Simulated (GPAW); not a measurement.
CdSe: equation of state with MS2

The system is CdSe.

```xyz
2
Lattice="0.0000 3.0703 3.0703 3.0703 0.0000 3.0703 3.0703 3.0703 0.0000" Properties=species:S:1:pos:R:3 pbc="T T T"
Cd    0.0000    0.0000    0.0000
Se    1.5351    1.5351    1.5351
```

Measurements of this composition are mostly on another form, of space group No. 186.

```
Program             : GPAW 26.7.0
Task                : equation of state
Functional          : MS2
Potentials or basis : GPAW PAW data sets (gpaw-data 1.2.1)
Cutoff              : 600 eV
Basis               : pw
k mesh              : 6 × 6 × 6
Occupations         : fermi-dirac, width 0.05 eV
Spin                : no spin polarisation
```

* Equilibrium volume: 28.55 Å³/atom (rough: see the caveat)
* Bulk modulus: 51 GPa (rough)

Energy against volume, from the lowest point:
```
volume (Å³/atom)  energy (meV/atom)
          27.206              10.82
          27.784               3.22
          28.363               0.00
          28.942               0.69
          29.521               4.86
          30.100              12.15
          30.679              22.40
```

Wall time 4 min on 1 thread of Arm Neoverse V2, on a shared host, peak memory 0.91 GiB.

Caveat: the PAW data sets were made with another functional, which shifts forces and pressure a little.
